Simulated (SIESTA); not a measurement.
## WN2 under changes of volume

One of the cells (9.578 Å³/atom); the others are scaled copies at fixed shape and fractional positions:

```
CELL_PARAMETERS angstrom
2.91641 0.00000 0.00000
-1.45821 2.52569 0.00000
0.00000 0.00000 3.90111
ATOMIC_POSITIONS crystal
W 0.66667 0.33333 0.50000
N 0.00000 0.00000 0.18175
N 0.00000 0.00000 0.81825
```

The cell comes from a database or a generator and needn't be the stable form of this composition.

| Property | Result |
| --- | --- |
| Program | SIESTA 5.4.2 |
| Functional | LDA |
| Potentials or basis | PseudoDojo 0.4 standard (LDA files) |
| Basis | DZP (energy shift 0.003 Ry; two zetas on semicore shells) |
| Grid cutoff | 800 Ry |
| Energy shift | 0.003 Ry |
| k mesh | 10 × 10 × 7 |
| Occupations | fermi-dirac, width 0.05 eV |
| Spin | no spin polarisation |

```csv
volume (Å³/atom),energy over the lowest point (meV/atom),pressure (GPa),gap on the mesh (eV),largest force (eV/Å)
9.004,?,?,?,?
9.195,8.24,11.4,1.61,0.012
9.387,0.00,2.6,1.58,0.066
9.578,1.82,-5.4,1.56,0.141
9.770,12.68,-12.6,1.53,0.206
9.962,31.63,-19.0,1.51,0.271
10.153,57.86,-24.7,1.46,0.324
```

**Question.** What does the run at 9.004 Å³/atom give?

**Answer.** Energy over the lowest point 27.66 meV/atom; pressure 21.3 GPa; gap on the mesh 1.63 eV; largest force 0.097 eV/Å.

Worked out: A Birch-Murnaghan fit of order 3 (a polynomial in V^(-2/3)) to the other rows has its minimum at 9.45 Å³/atom with B0 = V·E''(V) = 399 GPa and B' = 4.2 at fixed shape and positions, which overstates the stiffness. It gives 27.49 meV/atom at 9.004 Å³/atom, against the run's 27.66, and -dE/dV = 21.1 GPa, against 21.3. A parabola through the other rows of the gap, of slope -0.699 eV per unit of ln V there, extrapolates to 1.62 eV, against the run's 1.63.

Energies are extrapolated to zero smearing.

Caveats: short orbitals over semicore shells can move pressures by several GPa; spin-orbit coupling is left out, which moves the levels of the heavy elements; an odd mesh through Γ misses points on the zone boundary, where band edges often lie; the basis of atomic orbitals isn't converged, which shifts pressures, moduli and gaps.

Timing: 7 timed runs behind this (LDA single point; inputs of 3 atoms) took 68 to 80 s of wall time each (median 73 s), on one thread of Arm Neoverse V1. Launch command of the longest: `siesta WN2.fdf > WN2.out 2>&1`. The hosts were shared, so the times are rough.
